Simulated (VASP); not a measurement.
Crystal: FeI2.

```xyz
3
Lattice="4.0400 0.0000 0.0000 -2.0200 3.4987 0.0000 0.0000 0.0000 6.7500" Properties=species:S:1:pos:R:3 pbc="T T T"
I     2.0200    1.1662    5.0625
I     0.0000    2.3325    1.6875
Fe    0.0000    0.0000    0.0000
```

- Program: VASP 6.6.1
- Task: relaxation of cell and atoms
- Functional: PBEsol
- Potentials or basis: VASP PAW PBE potentials, release 64 (I, Fe)
- Cutoff: 600 eV
- k mesh: 8 × 8 × 4
- Occupations: fermi-dirac, width 0.05 eV
- Spin: collinear spin, ferromagnetic start
- Starting moments: [0.0, 0.0, 3.0] μB

At the start: pressure -3.7 GPa; volume 31.80 Å³/atom.

**Question.** How do energy, volume and symmetry change on relaxing?

**Answer.** Over 14 steps the energy falls by 48.9 meV/atom and the volume is 30.12 Å³/atom (-5.3 %); space group P-3m1 (No. 164, to 0.05 Å); moment 4.00 μB per cell.

Step by step:
```
step  energy change (eV)  largest force (eV/Å)  pressure (GPa)  volume (Å³)
   1              0.0000                0.7524           -3.70        95.41
   2             -0.1329                0.0171            0.77        85.64
   3             -0.1356                0.0911            0.12        86.72
   4             -0.1356                0.1073            0.02        86.89
   5             -0.1374                0.1008            0.03        87.07
   6             -0.1415                0.0833            0.06        87.60
   7             -0.1444                0.0554            0.18        88.64
   8             -0.1463                0.0529           -0.10        89.89
   9             -0.1464                0.0523           -0.17        90.26
  10             -0.1462                0.0627            0.24        90.05
  11             -0.1468                0.0016            0.01        90.17
  12             -0.1468                0.0024            0.01        90.17
  13             -0.1468                0.0021            0.00        90.22
  14             -0.1468                0.0005            0.00        90.35
```

Final structure:
```
I Fe
1.0
     3.90611    0.00000    0.00000
    -1.95305    3.38279    0.00000
     0.00000    0.00000    6.83750
I Fe
2 1
Direct
  0.66667 0.33333 0.76542
  0.33333 0.66667 0.23458
  0.00000 0.00000 0.00000
```

Caveat: the PAW data sets were made with another functional, which shifts forces and pressure a little; this functional lacks dispersion, which binds the layers, so the pressure and a relaxed spacing across them are unreliable.

Cost: the PBEsol cell relaxation behind this (3 atoms in its input) took 9 min of wall time on one MPI rank of Intel Xeon 6975P-C (Granite Rapids). The command was `mpirun -np 1 vasp_std > vasp.out`. The host was shared with other jobs, which can slow a run.
